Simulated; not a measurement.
**Telling polymorphs of K₂ZrF₆ apart by 91Zr**

Method: Kohn–Sham DFT, r2SCAN, plane waves and PAW, scalar-relativistic, 500 eV cutoff. Q(91Zr) = -176.0 mb, I = 5/2. The cells come from the COD and the Materials Project (computed, not necessarily observed phases), with the atoms as given or relaxed (PBE, cell held). Forces reach 0.2 eV/Å in them. Spin–orbit coupling is left out.

(1) A calculated 91Zr parameter set reads: |C_Q| = 41.7 MHz, η = 0.97. Which structure does it belong to?
A. Cmcm, 18 atoms in the cell run; Zr site: 8 F at 2.05–2.23 Å
B. C2/c, 18 atoms in the cell run; Zr site: 8 F at 2.06–2.22 Å

## Answers

(1) B. K2ZrF6 in C2/c gives |C_Q| = 41.7 MHz, η = 0.97; there Zr has 8 F at 2.06–2.22 Å. K2ZrF6 in Cmcm gives |C_Q| = 34.8 MHz, η = 0.85; there Zr has 8 F at 2.05–2.23 Å.

Run times: of two timed runs behind this (inputs of 18 atoms), the shorter took 46 s of wall time and the longer 93 s, on one thread of Arm Neoverse V1 or Intel Xeon 6975P-C (Granite Rapids). The hosts were shared with other jobs. The program was a development build.
